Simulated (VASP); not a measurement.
A run of VASP 6.6.1:

INCAR

```
SYSTEM = MnSe
ALGO     = Normal         ! electronic algorithm
EDIFF    = 1E-7           ! SCF threshold, eV
ENCUT    = 520            ! plane-wave cutoff, eV
GGA      = PS             ! functional
ISIF     = 2              ! what is computed and relaxed
ISMEAR   = -1             ! smearing method
ISPIN    = 2              ! spin polarisation
LASPH    = .True.         ! aspherical terms in the spheres
LCHARG   = .False.        ! write CHGCAR
LMAXMIX  = 4              ! l up to which the mixer works
LORBIT   = 11             ! projections on sites
LREAL    = .False.        ! projectors in reciprocal space
LWAVE    = .False.        ! write WAVECAR
MAGMOM   = 0 4            ! initial moments
NBANDS   = 20             ! bands
NELM     = 100            ! most SCF steps
PREC     = Accurate       ! precision mode
SIGMA    = 0.05           ! smearing width, eV
```

KPOINTS

```
k-points
0
Gamma
  8 8 8
  0 0 0
```

File POSCAR:

```
MnSe
1.0
    0.0000000000      2.9100000000      2.9100000000
    2.9100000000      0.0000000000      2.9100000000
    2.9100000000      2.9100000000      0.0000000000
Se Mn
1 1
Direct
    0.7500000000      0.7500000000      0.7500000000
    0.0000000000      0.0000000000      0.0000000000
```

Potentials or basis: VASP PAW PBE potentials, release 64 (Se, Mn_pv).

The run is started by

```bash
$ cat potpaw_PBE.64/Se/POTCAR potpaw_PBE.64/Mn_pv/POTCAR > POTCAR
$ mpirun -np 1 vasp_std > vasp.out
```

Hardware: 1 thread of AMD EPYC 9R45 (Zen 5), with other jobs on the host.

Q: Estimate the wall time of this run.

A: It took 35 s on 1 thread of AMD EPYC 9R45 (Zen 5), on a shared host, peak memory 0.2 GiB. Counts: scf iterations 16, k points 29.
